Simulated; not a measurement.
# A series in amplitude on Zn₃CdSe₄

Results calculated with an electronic-structure code, not measured. A normal mode of the cell frozen into a crystal at growing amplitude, by plane-wave density functional theory with PAW datasets, free energies less that of the undisturbed cell, pressure positive in compression; scalar-relativistic.

The cell before atoms are moved (space group P-43m, No. 215):
```
Zn3CdSe4
1.0
      5.8487     0.0000     0.0000
      0.0000     5.8487     0.0000
      0.0000     0.0000     5.8487
Zn Cd Se
3 1 4
Direct
  0.00000 0.50000 0.50000
  0.50000 0.50000 0.00000
  0.50000 0.00000 0.50000
  0.00000 0.00000 0.00000
  0.73890 0.73890 0.26110
  0.73890 0.26110 0.73890
  0.26110 0.73890 0.73890
  0.26110 0.26110 0.26110
```

Settings of every row: functional PBE; dispersion none; spin none; wave cutoff 420 eV; k mesh 6x6x6; occupations gaussian; smearing width 0.05 eV; k shift 0x0x0; start relaxed.

Atom:
```csv
element,mode x (displacement for amplitude 1),mode y (displacement for amplitude 1),mode z (displacement for amplitude 1)
Zn,-0.9482,-0.0265,-0.0394
Zn,-0.0394,-0.0265,-0.9482
Zn,-0.0394,-0.639,-0.0394
Cd,0.246,0.1658,0.246
Se,0.25,0.0842,0.7668
Se,0,0.851,0
Se,0.7668,0.0842,0.25
Se,-0.5168,-0.6826,-0.5168
```

Limits: the cell comes from a prototype or a list of computed structures and needn't be the stable phase.

```csv
row,amplitude (Å of the largest displacement),pressure (GPa),energy change (meV a cell),force along mode (eV/Å)
1,-0.3,6.806,2583.5,17.96
2,-0.225,3.833,1426.3,12.98
3,-0.15,?,?,?
4,-0.075,0.429,156,4.16
5,0,-0.002,0,0
6,0.075,0.438,159.8,-4.31
7,0.15,1.788,658.3,-9.09
8,0.225,4.112,1543.9,-14.70
9,0.2625,5.668,2155.2,-17.96
10,0.3,7.504,2895.6,-21.60
```

Question: what pressure and energy change should row 3 give?

Worked fit of pressure. Take t = amplitude, in Å of the largest displacement. The shown rows have t = -0.3, -0.225, -0.075, 0, 0.075, 0.15, 0.225, 0.2625, 0.3. Least squares give pressure = −0.0418 + 0.8749 × t + 79.684 × t² GPa; a straight line predicts inner rows, each left out in turn, worse (root mean square 2.6 against 0.081 GPa). The rows lie off it by -0.061, 0.038, 0.088, 0.040, -0.034, -0.094, -0.077, -0.011, 0.112 (root mean square 0.069 GPa). The withheld row has t = -0.15, so the fit gives −0.0418 + 0.8749 × (-0.15) + 79.684 × (-0.15)² = 1.620 GPa.

The calculation gave 1.709 GPa. The fit lies 0.089 GPa (5.2 % of the value, 1.2 % of the column's range) below it; its largest miss of a shown row is 0.112 GPa.

Worked fit of energy change. Take t = amplitude, in Å of the largest displacement. The shown rows have t = -0.3, -0.225, -0.075, 0, 0.075, 0.15, 0.225, 0.2625, 0.3. Least squares give energy change = −31.95 + 373.13 × t + 30508 × t² meV a cell; a straight line predicts inner rows, each left out in turn, worse (root mean square 1000 against 46 meV a cell). The rows lie off it by -18.3, -2.3, 44.3, 31.9, -7.8, -52.1, -52.6, -13.0, 69.9 (root mean square 39 meV a cell). The withheld row has t = -0.15, so the fit gives −31.95 + 373.13 × (-0.15) + 30508 × (-0.15)² = 598.5 meV a cell.

The calculation gave 626.4 meV a cell. The fit lies 27.9 meV a cell (4.5 % of the value, 0.96 % of the column's range) below it; its largest miss of a shown row is 69.9 meV a cell.

The other values of row 3: force along mode 8.42 eV/Å.
